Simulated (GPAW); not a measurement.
Crystal: NbRh.

```
Rh Nb
1.0
     2.84200    0.00000    0.00000
     0.00000    2.84200    0.00000
     0.00000    0.00000    3.80900
Rh Nb
1 1
Direct
  0.50000 0.50000 0.50000
  0.00000 0.00000 0.00000
```

Base run:

| Quantity | Value |
| --- | --- |
| Program | GPAW 26.7.0 |
| Functional | PBEsol |
| Potentials or basis | PAW data sets generated in the run's folder for this functional |
| Cutoff | 600 eV |
| Basis | pw |
| k mesh | 7 × 7 × 5 |
| Occupations | fermi-dirac, width 0.05 eV |
| Spin | spin-orbit coupling, no magnetisation |

Its results: pressure -0.3 GPa.

**Question.** The run is repeated on the same cell with these changes: k mesh from 7 × 7 × 5 to 9 × 9 × 7; spin axis theta (degrees) from 54.7 to 90. What comes out?

**Answer.** Pressure -0.8 GPa.

Caveats: spin-orbit coupling was added after a scalar SCF, so levels and gaps hold it while energy, forces, pressure and moments don't.

Not every run made on this cell is shown here.

Cost: of two timed runs behind this (PBEsol band structure; inputs of 2 atoms), the shorter took 48 s of wall time and the longer 65 s, on one thread of Arm Neoverse V2. The hosts were shared with other jobs.
